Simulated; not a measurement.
**PbS: stiffness from a series of strains**

```xyz
2
Lattice="0.0000 2.9650 2.9650 2.9650 0.0000 2.9650 2.9650 2.9650 0.0000" Properties=species:S:1:pos:R:3 pbc="T T T"
Pb    0.0000    0.0000    0.0000
S     2.9650    2.9650    2.9650
```

Atom numbers follow the list: Pb1, S2.

The geometry is COD entry 9000001, unchecked; take it as a test cell.

No spin–orbit coupling, which matters for the heavy atoms here.

The calculation used an electronic-structure code, DFT, LDA, all-electron LAPW, scalar-relativistic.

Numerical set-up: a Γ-centred 8×8×8 k mesh, Fermi–Dirac smearing of 0.01 eV, basis error target 0.5 meV/atom, no spin polarisation.

The strain is applied along the Cartesian axes of the cell as listed (the other components stay zero). Fractional coordinates are held (clamped ions).

σ is the change of stress from the unstrained cell, whose pressure is -2.53 GPa (positive in compression); in σ tension is positive, so slopes are stress–strain coefficients at that pressure.

Only quantities that a quadratic follows smoothly over the whole series are listed; rougher ones are left out.

| εxx = εyy | σzz (GPa) | σxx (GPa) |
| --- | --- | --- |
| -0.0300 | -0.76 | -5.25 |
| -0.0100 | -0.28 | -1.58 |
| 0.0000 | 0.00 | 0.00 |
| 0.0100 | 0.28 | 1.37 |
| 0.0200 | 0.55 | 2.56 |
| 0.0300 | 0.82 | 3.58 |

(1) Fit the series and read off the stiffness at zero strain.

(2) One run, at εxx = εyy = -0.0200, is withheld. Predict its row.

Answers

(1) Least-squares fits y = p0 + p1 x + p2 x² to the rows give σzz (GPa): p1 = 26.6, p2 = 36; σxx (GPa): p1 = 147, p2 = -920. So 2 C12 = 27 GPa and C11 + C12 = 147 GPa.

(2) The fits give -0.52, -3.32; the run gave -0.57, -3.39.

Timing: 7 timed runs behind this (inputs of 2 atoms) took 10 to 18 s of wall time each (median 13 s), on one thread of Arm Neoverse V2 or Intel Xeon 6975P-C (Granite Rapids). Launch command: `dft run input.yaml --threads 1 --pin off --max-ram 3072MiB --backend cpu --events-out ev --progress --plain --runs-dir out`. The hosts were shared, so the times are rough. The program was a development build.
